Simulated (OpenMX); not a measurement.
Crystal: NbIr.

```
Ir Nb
1.0
     2.85035    0.00000    0.00000
     0.00000    2.85035    0.00000
     0.00000    0.00000    3.86100
Ir Nb
1 1
Direct
  0.00000 0.00000 0.00000
  0.50000 0.50000 0.50000
```

Base run:

| Item | Value |
| --- | --- |
| Program | OpenMX 3.8.5 |
| Functional | PBE |
| Potentials or basis | OpenMX 2013 PBE set, Ir7.0-s3p2d2f1, Nb7.0-s3p2d2, grid cutoff 400 Ry |
| k mesh | 9 × 9 × 7 |
| Occupations | fermi-dirac, width 0.05 eV |
| Spin | no spin polarisation |

Its results: band gap on the k mesh none (metal or under the smearing width); pressure 10.6 GPa.

The run is repeated on the same cell with these changes: potentials or basis from OpenMX 2013 PBE set, Ir7.0-s3p2d2f1, Nb7.0-s3p2d2, grid cutoff 400 Ry to OpenMX 2013 PBE set, Ir7.0-s3p2d2, Nb7.0-s3p2d1, grid cutoff 560 Ry; k mesh from 9 × 9 × 7 to 7 × 7 × 5. What comes out?

Band gap on the k mesh none (metal or under the smearing width); pressure 12.1 GPa.

Caveats: the basis of atomic orbitals isn't converged, which shifts pressures, moduli and gaps.

Of two timed runs behind this (PBE single point; inputs of 2 atoms), the shorter took 2.4 min of wall time and the longer 4 min, on one thread of Arm Neoverse V1 or Intel Xeon Platinum 8259CL (Skylake/Cascade Lake). Launch command: `openmx NbIr.dat -nt 1 > NbIr.std`. The hosts were shared, so the times are rough.
